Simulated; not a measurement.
# CuCl: stiffness from a series of strains

```yaml
crystal:
  lattice:
    - [3.91000, 0.00000, 0.00000]
    - [-1.95500, 3.38616, 0.00000]
    - [0.00000, 0.00000, 6.42000]
  atoms:
    - { symbol: Cu, position: [0.33333, 0.66667, 0.00000] }
    - { symbol: Cu, position: [0.66667, 0.33333, 0.50000] }
    - { symbol: Cl, position: [0.33333, 0.66667, 0.38500] }
    - { symbol: Cl, position: [0.66667, 0.33333, 0.88500] }
```

Atom numbers follow the list: Cu1, Cu2, Cl3, Cl4.

The cell comes from COD entry 9008865, which wasn't checked; take it as a given geometry.

Method: DFT, PBEsol, all-electron LAPW, scalar-relativistic.

Numerical set-up: a Γ-centred 12×12×7 k mesh, Fermi–Dirac smearing of 0.03 eV, basis error target 1 meV/atom, no spin polarisation.

The strain is applied along the Cartesian axes of the cell as listed (the other components stay zero). Fractional coordinates are held (clamped ions).

σ is the change of stress from the unstrained cell, whose pressure is -5.89 GPa (positive in compression); in σ tension is positive, so slopes are stress–strain coefficients at that pressure.

Only quantities that a quadratic follows smoothly over the whole series are listed; rougher ones are left out.

```csv
εxx = εyy,σzz (GPa),σxx (GPa)
-0.0300,-0.89,-3.19
-0.0100,-0.26,-0.90
0.0000,0.00,0.00
0.0100,0.24,0.75
0.0200,0.45,1.38
0.0300,0.65,1.90
```

Task: Fit the series and read off the stiffness at zero strain.

Result: Least-squares fits y = p0 + p1 x + p2 x² to the rows give σzz (GPa): p1 = 25.5, p2 = -140; σxx (GPa): p1 = 84.4, p2 = -710. So C13 + C23 = 26 GPa and C11 + C12 = 84 GPa, for these axes.

Task: One run, at εxx = εyy = -0.0200, is withheld. Predict its row.

Result: The fits give -0.56, -1.98; the run gave -0.56, -1.95.

Cost: 7 timed runs behind this (inputs of 4 atoms) took 93 s to 2.5 min of wall time each (median 1.8 min), on one thread of Arm Neoverse V2 or Intel Xeon Platinum 8488C (Sapphire Rapids). Launch command: `dft run input.yaml --threads 1 --pin off --max-ram 6144MiB --backend cpu --events-out ev --progress --plain --runs-dir out`. The hosts were shared, so the times are rough. The program was a development build.
